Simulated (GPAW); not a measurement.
The system is Co.

```
Co
1.0
     2.47200    0.00000    0.00000
    -1.23600    2.14081    0.00000
     0.00000    0.00000    4.02114
Co
2
Direct
  0.66667 0.33333 0.75000
  0.33333 0.66667 0.25000
```

```yaml
Program: GPAW 26.7.0
Task: relaxation of cell and atoms
Functional: PBEsol
Dispersion: D3(BJ)+ATM
Potentials_or_basis: PAW data sets generated in the run's folder for this functional
Cutoff: 600 eV
Basis: pw
k_mesh: 9 × 9 × 5
Occupations: fermi-dirac, width 0.05 eV
Spin: collinear spin, ferromagnetic start
Starting_moments: "[2.0, 2.0] μB"
```

At the start: pressure -11.0 GPa; volume 10.64 Å³/atom.

Problem. How do energy, volume and symmetry change on relaxing?

Solution. Over 6 steps the energy falls by 12.1 meV/atom and the volume is 10.18 Å³/atom (-4.3 %); space group P6_3/mmc (No. 194, to 0.05 Å); moment 3.03 μB per cell.

The path:
```csv
step,energy change (eV),largest force (eV/Å),pressure (GPa),volume (Å³)
1,0.0000,0.0001,-10.99,21.28
2,-0.0159,0.0000,-7.40,20.95
3,-0.0237,0.0000,0.52,20.31
4,-0.0241,0.0000,0.00,20.35
5,-0.0243,0.0000,-0.06,20.36
6,-0.0243,0.0000,-0.07,20.36
```

Final structure:
```
Co
1.0
     2.43909    0.00000    0.00000
    -1.21954    2.11231    0.00000
     0.00000    0.00000    3.95124
Co
2
Direct
  0.66667 0.33333 0.75000
  0.33333 0.66667 0.25000
```

Caveat: each step starts from the last one's moments, so a moment once lost doesn't come back; the real-space grid changes only in steps as the cell moves; pairwise dispersion overbinds metals, which lowers pressure and volume.

Run time: the GPAW run behind this (2 atoms in its input) took 1.9 min of wall time on one thread of Arm Neoverse V2. The host was shared with other jobs.
